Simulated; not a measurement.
Calculated K-41 NMR of the central transition for KAsF₆

Cell: an entry of the Crystallography Open Database (COD) whose atoms were relaxed with PBE, the cell held.

Space group R-3:H (No. 148); a = 7.3480, c = 7.2740 Å, γ = 120.00°.

| site | Wyckoff | site symmetry | x | y | z |
| --- | --- | --- | --- | --- | --- |
| K | 3b | -3. | 0.0000 | 0.0000 | 0.5000 |
| As | 3a | -3. | 0.0000 | 0.0000 | 0.0000 |
| F | 18f | 1 | 0.8125 | 0.5541 | 0.4755 |

One atom of each set is listed; the run and its k-mesh use a cell of 8 atoms with edges of 4.89, 4.89, 4.89 Å.

Computed with an electronic-structure code: DFT, PBE, plane waves and PAW, scalar-relativistic, 420 eV cutoff, Γ-centred 4×4×4 k-points, Fermi–Dirac smearing 0.02 eV.

K-41 has I = 3/2 and Q = 73.40 mb (Pyykkö 2018); at 9.4 T its Larmor frequency is ν₀ = 10.3 MHz. Only the quadrupole interaction is simulated: positions count from each site's isotropic chemical shift, and J coupling is left out, as are shift anisotropy and dipolar coupling, which fast spinning averages.

Simulated pattern of one K site (fast magic-angle spinning, Gaussian broadening 0.2 kHz):

```csv
offset (kHz),height
-5.679,0
-5.545,1
-5.412,3
-5.278,5
-5.145,5
-5.012,5
-4.878,5
-4.745,5
-4.612,5
-4.478,5
-4.345,5
-4.211,6
-4.078,6
-3.945,6
-3.811,6
-3.678,7
-3.544,18
-3.411,64
-3.278,74
-3.144,54
-3.011,44
-2.878,40
-2.744,38
-2.611,36
-2.477,35
-2.344,35
-2.211,34
-2.077,34
-1.944,35
-1.810,36
-1.677,37
-1.544,40
-1.410,42
-1.277,47
-1.144,54
-1.010,70
-0.877,100
-0.743,68
-0.610,10
-0.477,0
```

(1) Which |C_Q| and η does the pattern imply?

## Answers

(1) The pattern spans 4.67 kHz before broadening and its centre of gravity is at -2.18 kHz, which fixes P_Q; the places of the horns and steps fix η. That gives P_Q = 0.946 MHz, |C_Q| = 0.946 MHz and η = 0.00. The sign of C_Q can't be read from the pattern.

An axis of threefold or higher order runs through K, so V_zz lies along it and η is zero.

The relaxation (5 steps) took 42 s of wall time (34 s of CPU time) and 0.47 GiB at its peak, on 1 thread of Intel Xeon Processor @ 2.50GHz (Skylake/Cascade Lake) (x86_64; 62 cores open to the job, memory cap 3.0 GiB, no GPU), a shared host with a load of 0.5 a core.
